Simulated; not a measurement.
# Sr2RuO4: a series of runs

Runs on Sr2RuO4, each read by itself: gap and moments.

Program: an electronic-structure code. Level of theory: DFT PBE+U, scalar-relativistic, plane waves, PAW. These are calculated values, not measurements.

**1. The starting structure**

It takes space group I4/mmm (No. 139, tetragonal). The conventional cell has a = 3.922 Å, b = 3.922 Å, c = 12.770 Å, α = 90.00°, β = 90.00°, γ = 90.00°. Sr (site symmetry 4mm) is surrounded by 9 O at 2.44 to 2.78 Å. Ru (site symmetry 4/mmm) is surrounded by 6 O at 1.96 to 2.07 Å. Around O (site symmetry mmm) lie 2 Ru at 1.96 Å and 4 Sr at 2.71 Å. O (site symmetry 4mm) has 1 Ru at 2.07 Å and 5 Sr at 2.44 to 2.78 Å as nearest neighbours.

Coordinates:

```
Sr Ru O
1.0
     3.92216    0.00000    0.00000
     0.00000    3.92216    0.00000
     0.00000    0.00000   12.77015
Sr Ru O
4 2 8
Direct
  0.00000 0.00000 0.35364
  0.00000 0.00000 0.64636
  0.50000 0.50000 0.85364
  0.50000 0.50000 0.14636
  0.00000 0.00000 0.00000
  0.50000 0.50000 0.50000
  0.00000 0.50000 0.00000
  0.50000 0.00000 0.00000
  0.00000 0.00000 0.16230
  0.00000 0.00000 0.83770
  0.50000 0.00000 0.50000
  0.00000 0.50000 0.50000
  0.50000 0.50000 0.66230
  0.50000 0.50000 0.33770
```

**2. Coarse mesh, to find the state of the open shells**

input.yaml

```yaml
crystal:
  lattice:
    - [3.9221577562, 1.0e-10, 0.0]
    - [-1.0e-10, 3.9221577562, -1.0e-10]
    - [0.0, 3.0e-10, 12.7701549744]
  atoms:
    - { symbol: Sr, position: [0.0, 0.0, 0.3536399431] }
    - { symbol: Sr, position: [0.0, 0.0, 0.6463600569] }
    - { symbol: Ru, position: [0.0, 0.0, 0.0], spin: 2.0 }
    - { symbol: O, position: [0.0, 0.5, 0.0] }
    - { symbol: O, position: [0.5, 0.0, 0.0] }
    - { symbol: O, position: [0.0, 0.0, 0.1622986188] }
    - { symbol: O, position: [0.0, 0.0, 0.8377013812] }
    - { symbol: Sr, position: [0.5, 0.5, 0.8536399431] }
    - { symbol: Sr, position: [0.5, 0.5, 1.1463600569] }
    - { symbol: Ru, position: [0.5, 0.5, 0.5], spin: -2.0 }
    - { symbol: O, position: [0.5, 1.0, 0.5] }
    - { symbol: O, position: [1.0, 0.5, 0.5] }
    - { symbol: O, position: [0.5, 0.5, 0.6622986188] }
    - { symbol: O, position: [0.5, 0.5, 1.3377013812] }
basis:
  ecutwfc: 420
  ecutrho_ratio: 4
kpoints:
  mp_grid: { grid: [4, 4, 1] }
hamiltonian:
  xc: pbe
  hubbard: { sites: [{ species: Ru, l: d, u_eff: 2.5 }] }
scf:
  occupations: { method: gaussian, width: 0.05 }
output:
  forces: true
  stress: true
  eigenvalues: true
  populations: true
  hubbard: { sites: [{ species: Ru, l: d }] }
magnetization:
  spin_polarized: true
```

The run is started by

```
$ dft run input.yaml --threads 4 --pin off --max-ram 10240MiB --backend cpu --events-out ev --progress --plain --runs-dir out
```

Standard output, shortened:

```text
Warning: RAYON_NUM_THREADS=4 ignored (pool sized by the plan → 4); use --threads N
Sr: projections on atomic orbitals take those of the free atom [Ar 3d10] 4s2 4p6 5s2, of charge +0.00 (hamiltonian.pseudopotentials.projection_atoms); the dataset's partial waves leave at most 2.8e-6 of an orbital's norm unspanned inside its sphere
Ru: projections on atomic orbitals take those of the free atom [Ar 3d10] 4s2 4p6 4d7 5s1, of charge +0.00 (hamiltonian.pseudopotentials.projection_atoms); the dataset's partial waves leave at most 8.1e-6 of an orbital's norm unspanned inside its sphere
O: projections on atomic orbitals take those of the free atom [He] 2s2 2p4, of charge +0.00 (hamiltonian.pseudopotentials.projection_atoms); the dataset's partial waves leave at most 1.9e-8 of an orbital's norm unspanned inside its sphere
[...]
Pseudopotentials: kind: paw
Pseudopotential: Sr, paw, valence charge 10, recommended cutoff 420 eV (normal), Sr.paw
Pseudopotential: Ru, paw, valence charge 16, recommended cutoff 420 eV (normal), Ru.paw
Pseudopotential: O, paw, valence charge 6, recommended cutoff 420 eV (normal), O.paw
Functional definition: PBE
[...]
Crystal: 14 atoms, lattice volume = 196.447 Å³
Basis set: ecut = 420 eV, 3851 PW (Γ), exchange–correlation on 54×54×180 points (8 copies of the dense FFT grid, shifted against one another)
Bands: 76, of which v1, the nominal top of the filled ones, is band 60 counted from 1 (59 counted from 0)
Symmetry: 16 space group operations
Space group: P4/mmm (ITA 123), of the structure as read, at distance tolerance 5.8e-5 Å
[...]
WARN: an SCF from ferromagnetic starting moments (0.00, 0.00, -2.00, 0.00, 0.00, 0.00, 0.00, 0.00, 0.00, -2.00, 0.00, 0.00, 0.00, 0.00 Bohr magnetons, atom by atom) was not made, by what the run has read of turns of its moments that order reads lower: the deck asks for what bars it, or [...]
       -0.000000      -0.000000      -1.178339
  P = ⅓ Tr σ = 0.4475 GPa (4.475 kbar)
--- Band table (eV; the first three rows and the last of 20) ---
[...]
Occupation matrices written to <dir>
--- Löwdin populations: 14 sites ---
  site symbol       q [e]    m [muB]
     0     Sr      8.3031    -0.0132
     1     Sr      8.3031    -0.0132
     2     Ru     14.7900     1.3052
     3      O      6.8736     0.2452
     4      O      6.8736     0.2452
     5      O      7.1004     0.0666
     6      O      7.1004     0.0666
     7     Sr      8.3031     0.0132
     8     Sr      8.3031     0.0132
     9     Ru     14.7900    -1.3052
    10      O      6.8736    -0.2452
    11      O      6.8736    -0.2452
    12      O      7.1004    -0.0666
    13      O      7.1004    -0.0666
  spilling = 0.010932 (of n_electrons = 120.000000)
--- Occupation matrices: 2 shells (run DFT+U table (all-electron-ortho-atomic); ε = 7.21e-3) ---
  Ru2 d_4D: site group D4h (4/mmm)
  Ru2 d_4D up     Tr n = 3.8203  λ = 0.395 0.454 0.989 0.991 0.991  [x2-y2 1.00 (Eg 1.00) B1g(1.00) | z2 1.00 (Eg 1.00) A1g(1.00) | 3× xz 0.33 (T2g 1.00) Eg(0.67)]
  Ru2 d_4D dn     Tr n = 2.5164  λ = 0.363 0.375 0.412 0.572 0.794  [xz 0.50 (T2g 1.00) Eg(1.00) | x2-y2 1.00 (Eg 1.00) B1g(1.00) | z2 0.99 (Eg 0.99) A1g(0.99) | xy 0.99 (T2g 0.99) B2g(0.99) | yz 0.50 (T2g 1.00) Eg(1.00)]
  Ru9 d_4D: site group D4h (4/mmm)
  Ru9 d_4D up     Tr n = 2.5164  λ = 0.363 0.375 0.412 0.572 0.794  [xz 0.50 (T2g 1.00) Eg(1.00) | x2-y2 1.00 (Eg 1.00) B1g(1.00) | z2 0.99 (Eg 0.99) A1g(0.99) | xy 0.99 (T2g 0.99) B2g(0.99) | yz 0.50 (T2g 1.00) Eg(1.00)]
  Ru9 d_4D dn     Tr n = 3.8203  λ = 0.395 0.454 0.989 0.991 0.991  [x2-y2 1.00 (Eg 1.00) B1g(1.00) | z2 1.00 (Eg 1.00) A1g(1.00) | 3× xz 0.33 (T2g 1.00) Eg(0.67)]
  Tr n, λ and their labels are of the run-group-symmetrised matrices; stabiliser: 16 of 64 elements of G0×{1,Θ} (closed), max defect 7.3e-5 at τ = 1.5e-3
```

Caution: the run may have ended on a state that is not the lowest.

Wall time 1.9 min (4 threads of AMD EPYC 9R14 (Zen 4), shared host); peak memory 1.3 GiB.

**3. Coarse mesh, to find the state of the open shells**

input.yaml

```yaml
crystal:
  lattice:
    - [-1.9610788781, 1.9610788782, 6.3850774872]
    - [-1.961078878, -1.961078878, 6.3850774873]
    - [7.8443155123, 2.0e-10, 0.0]
  atoms:
    - { symbol: Sr, position: [0.3536399431, 0.3536399431, 0.1768199715] }
    - { symbol: Sr, position: [0.6463600569, 0.6463600569, 0.3231800285] }
    - { symbol: Ru, position: [0.0, 0.0, 0.0], spin: 2.0 }
    - { symbol: O, position: [0.5, -0.5, 0.0] }
    - { symbol: O, position: [0.0, 0.0, 0.25] }
    - { symbol: O, position: [0.1622986188, 0.1622986188, 0.0811493094] }
    - { symbol: O, position: [0.8377013812, 0.8377013812, 0.4188506906] }
    - { symbol: Sr, position: [0.3536399431, 0.3536399431, 0.6768199715] }
    - { symbol: Sr, position: [0.6463600569, 0.6463600569, 0.8231800285] }
    - { symbol: Ru, position: [0.0, 0.0, 0.5], spin: 2.0 }
    - { symbol: O, position: [0.5, -0.5, 0.5] }
    - { symbol: O, position: [0.0, 0.0, 0.75] }
    - { symbol: O, position: [0.1622986188, 0.1622986188, 0.5811493094] }
    - { symbol: O, position: [0.8377013812, 0.8377013812, 0.9188506906] }
basis:
  ecutwfc: 420
  ecutrho_ratio: 4
kpoints:
  mp_grid: { grid: [4, 4, 2] }
hamiltonian:
  xc: pbe
  hubbard: { sites: [{ species: Ru, l: d, u_eff: 2.5 }] }
scf:
  occupations: { method: gaussian, width: 0.05 }
output:
  forces: true
  stress: true
  eigenvalues: true
  populations: true
  hubbard: { sites: [{ species: Ru, l: d }] }
magnetization:
  spin_polarized: true
```

The run is started by

```
$ dft run input.yaml --threads 4 --pin off --max-ram 10240MiB --backend cpu --events-out ev --progress --plain --runs-dir out
```

Standard output, shortened:

```text
Warning: RAYON_NUM_THREADS=4 ignored (pool sized by the plan → 4); use --threads N
Sr: projections on atomic orbitals take those of the free atom [Ar 3d10] 4s2 4p6 5s2, of charge +0.00 (hamiltonian.pseudopotentials.projection_atoms); the dataset's partial waves leave at most 2.8e-6 of an orbital's norm unspanned inside its sphere
Ru: projections on atomic orbitals take those of the free atom [Ar 3d10] 4s2 4p6 4d7 5s1, of charge +0.00 (hamiltonian.pseudopotentials.projection_atoms); the dataset's partial waves leave at most 8.1e-6 of an orbital's norm unspanned inside its sphere
O: projections on atomic orbitals take those of the free atom [He] 2s2 2p4, of charge +0.00 (hamiltonian.pseudopotentials.projection_atoms); the dataset's partial waves leave at most 1.9e-8 of an orbital's norm unspanned inside its sphere
[...]
[... 3 set-up lines as earlier in the session ...]
[...]
WARN: the run's close named another order or size of the moments than the input gives or it holds, and an SCF from ferromagnetic starting moments (0.00, 0.00, 5.00, 0.00, 0.00, 0.00, 0.00, 0.00, 0.00, 5.00, 0.00, 0.00, 0.00, 0.00 Bohr magnetons, atom by atom) closed 29.61 meV lower in [...]
  Ru2 d_4D up     Tr n = 3.7621  λ = 0.393 0.452 0.958 0.972 0.988  [x2-y2 1.00 (Eg 1.00) B1g(1.00)/Ag(1.00) | z2 1.00 (Eg 1.00) A1g(1.00)/Ag(1.00) | xy 0.99 (T2g 1.00) B2g(0.99)/Bg(1.00) | xz 1.00 (T2g 1.00) Eg(1.00)/Ag(1.00) | yz 0.99 (T2g 1.00) Eg(0.99)/Bg(1.00)]
  Ru2 d_4D dn     Tr n = 2.5974  λ = 0.328 0.366 0.414 0.638 0.851  [xz 0.99 (T2g 0.99) Eg(0.99)/Ag(1.00) | x2-y2 0.99 (Eg 1.00) B1g(0.99)/Ag(1.00) | z2 1.00 (Eg 1.00) A1g(1.00)/Ag(1.00) | xy 0.83 (T2g 1.00) B2g(0.83)/Bg(1.00) | yz 0.83 (T2g 1.00) Eg(0.83)/Bg(1.00)]
  Ru9 d_4D: site group D4h (4/mmm); on the run's cell C2h (2/m)
  Ru9 d_4D up     Tr n = 2.4977  λ = 0.356 0.376 0.419 0.487 0.859  [xz 1.00 (T2g 1.00) Eg(1.00)/Ag(1.00) | x2-y2 0.99 (Eg 1.00) B1g(0.99)/Ag(1.00) | z2 0.99 (Eg 1.00) A1g(0.99)/Ag(1.00) | xy 1.00 (T2g 1.00) B2g(1.00)/Bg(1.00) | yz 1.00 (T2g 1.00) Eg(1.00)/Bg(1.00)]
  Ru9 d_4D dn     Tr n = 3.8162  λ = 0.405 0.465 0.977 0.979 0.990  [x2-y2 0.99 (Eg 1.00) B1g(0.99)/Ag(1.00) | z2 0.99 (Eg 1.00) A1g(0.99)/Ag(1.00) | 2× xz 0.50 (T2g 1.00) Eg(0.50)/Ag(0.50) | yz 0.99 (T2g 1.00) Eg(0.99)/Bg(1.00)]
  Tr n, λ and their labels are of the post-hoc stabiliser average; stabiliser: 4 of 16 elements of G0×{1,Θ} (closed), max defect 4.2e-4 at τ = 1.0e-3
```

Caution: the run may have ended on a state that is not the lowest.

Wall time 5.2 min (4 threads of AMD EPYC 9R14 (Zen 4), shared host); peak memory 2.1 GiB.

**4. Coarse mesh, to find the state of the open shells**

input.yaml, as its differences from that of step 3:

```diff
@@ -15,3 +15,3 @@
     - { symbol: Sr, position: [0.6463600569, 0.6463600569, 0.8231800285] }
-    - { symbol: Ru, position: [0.0, 0.0, 0.5], spin: 2.0 }
+    - { symbol: Ru, position: [0.0, 0.0, 0.5], spin: -2.0 }
     - { symbol: O, position: [0.5, -0.5, 0.5] }
```

The run is started by

```
$ dft run input.yaml --threads 4 --pin off --max-ram 10240MiB --backend cpu --events-out ev --progress --plain --runs-dir out
```

Standard output, shortened:

```text
Warning: RAYON_NUM_THREADS=4 ignored (pool sized by the plan → 4); use --threads N
Sr: projections on atomic orbitals take those of the free atom [Ar 3d10] 4s2 4p6 5s2, of charge +0.00 (hamiltonian.pseudopotentials.projection_atoms); the dataset's partial waves leave at most 2.8e-6 of an orbital's norm unspanned inside its sphere
Ru: projections on atomic orbitals take those of the free atom [Ar 3d10] 4s2 4p6 4d7 5s1, of charge +0.00 (hamiltonian.pseudopotentials.projection_atoms); the dataset's partial waves leave at most 8.1e-6 of an orbital's norm unspanned inside its sphere
O: projections on atomic orbitals take those of the free atom [He] 2s2 2p4, of charge +0.00 (hamiltonian.pseudopotentials.projection_atoms); the dataset's partial waves leave at most 1.9e-8 of an orbital's norm unspanned inside its sphere
[...]
[... 3 set-up lines as earlier in the session ...]
[...]
WARN: an SCF from ferromagnetic starting moments (0.00, 0.00, -2.00, 0.00, 0.00, 0.00, 0.00, 0.00, 0.00, -2.00, 0.00, 0.00, 0.00, 0.00 Bohr magnetons, atom by atom) was not made, by what the run has read of turns of its moments that order reads lower: the deck asks for what bars it, or [...]
  Ru2 d_4D up     Tr n = 3.8165  λ = 0.405 0.465 0.977 0.979 0.989  [x2-y2 0.99 (Eg 1.00) B1g(0.99)/Ag(1.00) | z2 0.99 (Eg 1.00) A1g(0.99)/Ag(1.00) | 2× xz 0.50 (T2g 1.00) Eg(0.50)/Ag(0.50) | yz 0.99 (T2g 1.00) Eg(0.99)/Bg(1.00)]
  Ru2 d_4D dn     Tr n = 2.4974  λ = 0.356 0.376 0.419 0.487 0.859  [xz 1.00 (T2g 1.00) Eg(1.00)/Ag(1.00) | x2-y2 0.99 (Eg 1.00) B1g(0.99)/Ag(1.00) | z2 0.99 (Eg 1.00) A1g(0.99)/Ag(1.00) | xy 1.00 (T2g 1.00) B2g(1.00)/Bg(1.00) | yz 1.00 (T2g 1.00) Eg(1.00)/Bg(1.00)]
  Ru9 d_4D: site group D4h (4/mmm); on the run's cell C2h (2/m)
  Ru9 d_4D up     Tr n = 2.5971  λ = 0.328 0.366 0.414 0.637 0.852  [xz 0.99 (T2g 0.99) Eg(0.99)/Ag(1.00) | x2-y2 0.99 (Eg 1.00) B1g(0.99)/Ag(1.00) | z2 1.00 (Eg 1.00) A1g(1.00)/Ag(1.00) | xy 0.85 (T2g 1.00) B2g(0.85)/Bg(1.00) | yz 0.85 (T2g 1.00) Eg(0.85)/Bg(1.00)]
  Ru9 d_4D dn     Tr n = 3.7623  λ = 0.393 0.452 0.958 0.972 0.988  [x2-y2 1.00 (Eg 1.00) B1g(1.00)/Ag(1.00) | z2 1.00 (Eg 1.00) A1g(1.00)/Ag(1.00) | xy 1.00 (T2g 1.00) B2g(1.00)/Bg(1.00) | xz 1.00 (T2g 1.00) Eg(1.00)/Ag(1.00) | yz 1.00 (T2g 1.00) Eg(1.00)/Bg(1.00)]
  Tr n, λ and their labels are of the run-group-symmetrised matrices; stabiliser: 4 of 16 elements of G0×{1,Θ} (closed), max defect 9.9e-16 at τ = 1.8e-3
```

Caution: the run may have ended on a state that is not the lowest.

Run time: 2.4 min. Hardware: 4 threads of AMD EPYC 9R14 (Zen 4), shared host; peak memory 2 GiB.

**5. The runs at a glance**

| step | level | volume (Å³/atom) | pressure (GPa) | gap on the mesh (eV) | largest spin moment (μB) | time |
| --- | --- | --- | --- | --- | --- | --- |
| 2 | PBE+U, scalar-relativistic | 14.032 | 0.4 | metal | 1.05 | 1.9 min |
| 3 | PBE+U, scalar-relativistic | 14.032 | 0.1 | metal | 1.04 | 5.2 min |
| 4 | PBE+U, scalar-relativistic | 14.032 | 0.1 | metal | 1.04 | 2.4 min |

Each row holds for the state that its run reached, which need not be the ground state, so the rows aren't joined into a trend here.
